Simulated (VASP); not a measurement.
HfS, 2 atoms in the cell. The structure is hexagonal, space group P-6m2 (No. 187). Conventional cell: a = 3.362 Å, b = 3.362 Å, c = 3.404 Å, α = 90.00°, β = 90.00°, γ = 120.00°. Around Hf (site symmetry -6m2) lie 6 S at 2.58 Å. S (site symmetry -6m2) has 6 Hf at 2.58 Å as nearest neighbours. The cell comes from a database or a generator and needn't be the stable form of this composition.

- Program: VASP 6.6.1
- Task: single point
- Functional: PBEsol
- Potentials or basis: VASP PAW PBE potentials, release 64 (Hf_pv, S)
- Cutoff: 520 eV
- k mesh: 8 × 8 × 7
- Occupations: fermi-dirac, width 0.15 eV
- Spin: no spin polarisation
- Dipole correction: no
- Further INCAR settings: ALGO = Fast; EDIFF = 1e-07; NBANDS = 15

Potentials or basis: VASP PAW PBE potentials, release 64 (Hf_pv, S).

The run is started by

```sh
$ cat potpaw_PBE.64/Hf_pv/POTCAR potpaw_PBE.64/S/POTCAR > POTCAR
$ mpirun -np 1 vasp_std > vasp.out
```

Hardware: 1 thread of AMD EPYC 9R45 (Zen 5), with other jobs on the host.

Q: How long does it take, and how much memory?

A: Wall time 15 s on 1 thread of AMD EPYC 9R45 (Zen 5), on a shared host, peak memory 0.13 GiB. Counts: scf iterations 15, k points 40.
